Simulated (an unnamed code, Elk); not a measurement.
Density of states of CsI

```cif
data_structure
_symmetry_space_group_name_H-M 'Pm-3m'
_symmetry_Int_Tables_number 221
_cell_length_a 4.5667
_cell_length_b 4.5667
_cell_length_c 4.5667
_cell_angle_alpha 90.000
_cell_angle_beta 90.000
_cell_angle_gamma 90.000
_cell_volume 95.24
loop_
_atom_site_label
_atom_site_type_symbol
_atom_site_symmetry_multiplicity
_atom_site_Wyckoff_symbol
_atom_site_fract_x
_atom_site_fract_y
_atom_site_fract_z
_atom_site_occupancy
Cs1 Cs 1 a 0.00000 0.00000 0.00000 1
I1 I 1 b 0.50000 0.50000 0.50000 1
```

The runs use the primitive cell with vectors (4.567, 0.000, 0.000), (0.000, 4.567, 0.000), (0.000, 0.000, 4.567) Å, to which the k mesh refers.

The cell is COD entry 9008790, as deposited and not checked against the literature; nothing was relaxed.

Spin–orbit coupling is left out, though it moves levels of the heavy atoms by tenths of an eV or more.

The calculation used Elk 11.2.3 with local patches, DFT, PBE, all-electron APW+lo, Dirac cores, scalar-relativistic bands.

Numerical set-up: a Γ-centred 5×5×5 k mesh, Fermi–Dirac smearing of 0.0136 eV, R·Kmax = 8 on the mean sphere radius, lmax = 10, no spin polarisation; local orbitals for empty d or f shells were added to the species files; the unnamed code's LAPW agrees with Elk's plain run of this crystal within 0.15 eV in the gap (where the two part, Elk's levels and gaps are left out).

States per eV and cell, averaged over 0.4 eV, from -11.1 to 6.9 eV, with energies (bin centres) from the valence-band top; empty bins are left out. The partial columns, the largest 3 alone, are parts inside the muffin-tin spheres by angular momentum, or the part between the spheres (interstitial), summed over atoms of an element.

```json
{"E (eV)": "-11.0", "total": "0.84", "interstitial": "0.17", "Cs p": "0.01", "I p": "0.00"}
{"E (eV)": "-10.6", "total": "3.46", "interstitial": "0.66", "Cs p": "0.03", "I p": "0.00"}
{"E (eV)": "-10.2", "total": "0.89", "interstitial": "0.17", "Cs p": "0.01", "I p": "0.00"}
{"E (eV)": "-7.5", "total": "4.65", "interstitial": "0.83", "Cs p": "3.77", "I p": "0.02"}
{"E (eV)": "-7.1", "total": "9.20", "interstitial": "1.52", "Cs p": "7.60", "I p": "0.02"}
{"E (eV)": "-6.7", "total": "1.71", "interstitial": "0.26", "Cs p": "1.44", "I p": "0.00"}
{"E (eV)": "-1.7", "total": "0.04", "interstitial": "0.02", "Cs p": "0.00", "I p": "0.02"}
{"E (eV)": "-1.3", "total": "2.08", "interstitial": "0.96", "Cs p": "0.04", "I p": "1.05"}
{"E (eV)": "-0.9", "total": "4.85", "interstitial": "2.15", "Cs p": "0.11", "I p": "2.53"}
{"E (eV)": "-0.6", "total": "4.79", "interstitial": "1.92", "Cs p": "0.09", "I p": "2.74"}
{"E (eV)": "-0.2", "total": "3.57", "interstitial": "1.34", "Cs p": "0.05", "I p": "2.15"}
{"E (eV)": "0.2", "total": "0.24", "interstitial": "0.09", "Cs p": "0.00", "I p": "0.15"}
{"E (eV)": "4.1", "total": "0.04", "interstitial": "0.03", "Cs p": "0.00", "I p": "0.00"}
{"E (eV)": "4.5", "total": "0.40", "interstitial": "0.30", "Cs p": "0.00", "I p": "0.01"}
{"E (eV)": "4.8", "total": "1.71", "interstitial": "1.26", "Cs p": "0.02", "I p": "0.04"}
{"E (eV)": "5.2", "total": "3.53", "interstitial": "2.56", "Cs p": "0.05", "I p": "0.09"}
{"E (eV)": "5.6", "total": "3.96", "interstitial": "2.82", "Cs p": "0.08", "I p": "0.11"}
{"E (eV)": "6.0", "total": "2.84", "interstitial": "1.94", "Cs p": "0.06", "I p": "0.10"}
{"E (eV)": "6.4", "total": "2.92", "interstitial": "1.94", "Cs p": "0.06", "I p": "0.12"}
{"E (eV)": "6.8", "total": "2.72", "interstitial": "1.76", "Cs p": "0.05", "I p": "0.14"}
```

Problem. Which of the resolved shells contributes most in the top eV of the valence band?

Solution. I p, with 57 % of all states there; Cs p follows with 2 %.

Wall times with 2 atoms in the input: unnamed code, 10 s, on one thread of Intel Xeon 6975P-C (Granite Rapids). Time covers all that its run computed. The hosts were shared with other jobs. The unnamed code was a development build.
